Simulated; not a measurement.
Runs of the program on Te2W. The structure is hexagonal, space group P6_3/mmc (No. 194). Conventional cell: a = 3.562 Å, b = 3.562 Å, c = 14.847 Å, α = 90.00°, β = 90.00°, γ = 120.00°. Around W (site symmetry -6m2) lie 6 Te at 2.73 Å. Te (site symmetry 3m) has 3 W at 2.73 Å as nearest neighbours. Measurements of this composition are mostly on another form, of space group No. 31.

| task | level | cell | cutoff (eV) | points for each segment of the path | gap on the mesh (eV) | pressure (GPa) | relaxed volume (Å³/atom) | largest force (eV/Å) |
| --- | --- | --- | --- | --- | --- | --- | --- | --- |
| band structure | LDA | as given | 420 | 14 | 0.94 | -4.4 | - | 0.29 |
| relaxation of cell and atoms | PBEsol | relaxed | 420 | - | 0.87 | 0.0 | 24.85 | - |
| band structure | r2SCAN | as given | 500 | 14 | (b) | 0.0 | - | - |
| relaxation of cell and atoms | LDA | relaxed | 420 | - | 0.85 | 0.0 | (c) | - |
| band structure | PBEsol | as given | 420 | 14 | 0.94 | -2.5 | - | (a) |

Alike in all rows: potentials or basis built-in PAW; no spin polarisation; k mesh 9 × 9 × 2; smearing fermi-dirac 0.05 eV.

Question: Fill in the values left out.

Answer: (a) 0.06; (b) 1.05; (c) 24.13.

Caveats: spin-orbit coupling is left out, which moves the levels of the heavy elements; the PAW data sets come from PBE, with cores solved anew for the run's functional, which leaves a small shift of forces and pressure; odd divisions of the mesh miss points on the zone boundary, where band edges often lie, so the gap on the mesh can be too wide (some runs); the plane-wave basis is chosen anew once the cell has moved, so the energies of steps on either side of that aren't comparable (some runs); this functional lacks dispersion, which binds the layers, so the pressure and a relaxed spacing across them are unreliable (some runs).

A k mesh can miss the band edges, and the runs leave out spin-orbit coupling on Te, W.

Runs at the PBE level aren't shown here.

Wall times with 6 atoms in the input: PBEsol band structure, 29 s; LDA band structure, 44 s; PBEsol cell relaxation, 50 s; LDA cell relaxation, 68 s; r2SCAN band structure, 73 s. They ran on one thread of Intel Xeon at 2.3 GHz. Launch command: `dft run input.yaml --threads 1 --pin off --max-ram 3584MiB --backend cpu --events-out ev --progress --plain --runs-dir out`. Each time covers all that its run computed. The hosts were shared, and the program was a development build.
